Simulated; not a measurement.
Calculated 17O NMR of the central transition for Rh2O3

Cell: a Materials Project structure (computed, not necessarily an observed phase), ions relaxed with PBE at fixed cell.

Space group R-3c:H (No. 167); a = 5.1432, c = 13.8875 Å, γ = 120.00°.

| site | Wyckoff | site symmetry | x | y | z |
| --- | --- | --- | --- | --- | --- |
| Rh | 12c | 3. | 0.0000 | 0.0000 | 0.3495 |
| O | 18e | .2 | 0.6334 | 0.6667 | 0.9167 |

One atom of each set is listed; the run and its k-mesh use a cell of 10 atoms with edges of 5.50, 5.50, 5.50 Å.

Level of theory: DFT, PBE, plane waves and PAW, scalar-relativistic, 420 eV cutoff, Γ-centred 6×6×6 k-points, Fermi–Dirac smearing 0.01 eV.

17O has I = 5/2 and Q = -25.58 mb (Pyykkö 2018); at 9.4 T its Larmor frequency is ν₀ = 54.3 MHz. Only the quadrupole interaction is simulated: positions count from each site's isotropic chemical shift, and J coupling is left out, as are shift anisotropy and dipolar coupling, which fast spinning averages.

(1) Give C_Q, η, the quadrupolar product P_Q = |C_Q|(1 + η²/3)^½, the second-order isotropic shift and the breadth of the pattern (fast magic-angle spinning) for each O site.

## Answers

(1) 

| site | first shell | C_Q (MHz) | η | P_Q (MHz) | δ_QIS (ppm) | breadth (kHz) |
| --- | --- | --- | --- | --- | --- | --- |
| O | 4 Rh at 2.03–2.07 Å | 3.27 | 0.27 | 3.31 | -22.3 | 2.77 |

δ_QIS = −(ν_Q²/30ν₀²)[I(I+1) − 3/4](1 + η²/3) × 10⁶ ppm with ν_Q = 3|C_Q|/[2I(2I−1)]; it falls as 1/B₀² in ppm, and the breadth as 1/B₀ in kHz.

At this cell the PBE pressure is 5 GPa, so with PBE the cell would grow if it were relaxed. The entry's cell may itself be off. Without spin–orbit coupling (the program notes it for Rh) the gradients can shift by some per cent, and by up to a factor of two, as the program warns.

The run behind this (10 atoms in its input) needed 24 s (wall time) on one thread of Arm Neoverse V2, with a peak memory of 0.5 GiB. The command was `dft run input.yaml --threads 1 --pin off --max-ram 3072MiB --backend cpu --events-out ev --progress --plain --runs-dir out`. The host was shared with other jobs. The program was a development build.
